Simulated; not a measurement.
Space group Fm-3m (No. 225). a = 5.749 Å, b = 5.749 Å, c = 5.749 Å, α = 90.00°, β = 90.00°, γ = 90.00°
```csv
atom,site,symmetry,x,y,z
Sn,4a,m-3m,0.0000,0.0000,0.0000
As,4b,m-3m,0.5000,0.0000,0.0000
```

Equation of state of this SnAs structure (not necessarily the ground state), with shape and atoms relaxed at each volume where symmetry leaves them free. It has no gap at any of these volumes. All numbers below come from DFT r2SCAN, scalar-relativistic, plane waves, PAW.

Settings: cutoff 500 eV, Γ-centred mesh 12×12×12 on the computed 2-atom cell, Gaussian smearing of 0.10 eV; no spin polarisation.

```
V (Å³/atom) E − E(largest V) (meV/atom) P (GPa)
     20.896                        53.61    12.48
     21.608                         7.29     8.49
     22.321                       -22.84     5.17
     23.033                       -39.43     2.36
     23.745                       -44.48    -0.01
     24.458                       -39.84    -1.98
     25.170                       -27.16    -3.64
     26.120                         0.00    -5.45
```

Fit a third-order Birch–Murnaghan equation to E(V).

V0 = 23.74 Å³/atom, B0 = 72 GPa, B0' = 4.8.

Wall time of the runs with 2 atoms in the input, where recorded: r2SCAN cell relaxation, 8.2 s on 4 threads of Intel Xeon Platinum 8375C (Ice Lake); r2SCAN single point (7 runs), 18 to 25 s each on one thread of AMD EPYC (Zen 3). The times give a sense of scale, and aren't a controlled comparison. The hosts were shared with other jobs. The program was a development build.
